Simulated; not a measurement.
Runs of the program on LuH2. It takes space group Fm-3m (No. 225, cubic). Conventional cell: a = 5.033 Å, b = 5.033 Å, c = 5.033 Å, α = 90.00°, β = 90.00°, γ = 90.00°. Around Lu (site symmetry m-3m) lie 8 H at 2.18 Å. H (site symmetry -43m) has 4 Lu at 2.18 Å as nearest neighbours.

```csv
task,level,cell,k mesh,cutoff (eV),atoms under strain,gap on the mesh (eV),pressure (GPa),relaxed volume (Å³/atom)
relaxation of cell and atoms,r2SCAN,relaxed,9 × 9 × 9,500,-,none,0.0,10.38
elastic constants,PBE,as given,7 × 7 × 7,420,relaxed,none,(a),-
relaxation of cell and atoms,r2SCAN+D3(BJ),relaxed,9 × 9 × 9,500,-,none,0.0,10.22
relaxation of cell and atoms,r2SCAN+D4,relaxed,9 × 9 × 9,500,-,none,0.0,10.22
phonons,PBEsol,as given,7 × 7 × 7,420,-,none,-,-
```

Alike in all rows: potentials or basis built-in PAW; no spin polarisation; smearing fermi-dirac 0.05 eV.

Problem. Estimate the missing entries.

Solution. (a) -0.8.

Caveats: the PAW data sets come from PBE, with cores solved anew for the run's functional, which leaves a small shift of forces and pressure (some runs); the plane-wave basis is chosen anew once the cell has moved, so the energies of steps on either side of that aren't comparable (some runs); pairwise dispersion overbinds metals, which lowers pressure and volume (some runs); elastic constants of metals need much finer meshes, so these are rough (some runs); the dispersion damping was fitted for another functional or another form of the correction (some runs).

A k mesh can miss the band edges, and the runs leave out spin-orbit coupling on Lu.

A gap of «none» marks a metal or a gap under the smearing width.

Wall time of the runs: PBEsol phonon run, 1.7 s; PBE elastic-constant run (3 atoms), 4.2 s; r2SCAN cell relaxation (3 atoms), 4.4 s; r2SCAN+D3(BJ) cell relaxation (3 atoms), 4.5 s; r2SCAN+D4 cell relaxation (3 atoms), 5.4 s. They ran on 2 threads of AMD EPYC 9R45 (Zen 5) or Intel Xeon 6975P-C (Granite Rapids). This isn't a like-for-like benchmark. The hosts were shared, so the times are rough. The program was a development build.
